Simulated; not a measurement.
Crystal: VO2.

```
V O
1.0
     2.51207   -1.53360    0.00000
     2.51207    1.53360    0.00000
    -1.55291    0.00000    4.80323
V O
1 2
Direct
  0.00000 0.00000 0.00000
  0.26167 0.26167 0.79892
  0.73833 0.73833 0.20108
```

The cell comes from a database or a generator and needn't be the stable form of this composition.

Base run:

```yaml
Program: an electronic-structure code
Functional: PBEsol
Potentials_or_basis: all-electron LAPW, scalar-relativistic
Cutoff: 411 eV (chosen from the basis error)
Basis_error_allowed: 0.002 eV/atom
k_mesh: 10 × 10 × 6
Occupations: fermi-dirac, width 0.05 eV
Spin: collinear spin, ferromagnetic start
Starting_moments: "[2.0, 0.0, 0.0] μB"
```

Its results: pressure -13.1 GPa; net moment 1.00 μB per cell; site moments V +0.93; O -0.04 μB; largest force 0.802 eV/Å.

Question: The run is repeated on the same cell with these changes: potentials or basis from all-electron LAPW, scalar-relativistic to all-electron LAPW, non-relativistic. What comes out?

Answer: Pressure -12.4 GPa; net moment 1.00 μB per cell; site moments V +0.93; O -0.04 μB; largest force 0.766 eV/Å.

Caveats: the density of states is complete only up to the lowest level of the last band computed (some runs).

Run times: of two timed runs behind this (inputs of 3 atoms), the shorter took 25 s of wall time and the longer 33 s, on 4 threads of Intel Xeon Platinum 8375C (Ice Lake) or Intel Xeon Platinum 8488C (Sapphire Rapids). For example: PBEsol band structure, 33 s. The hosts were shared, and the program was a development build.
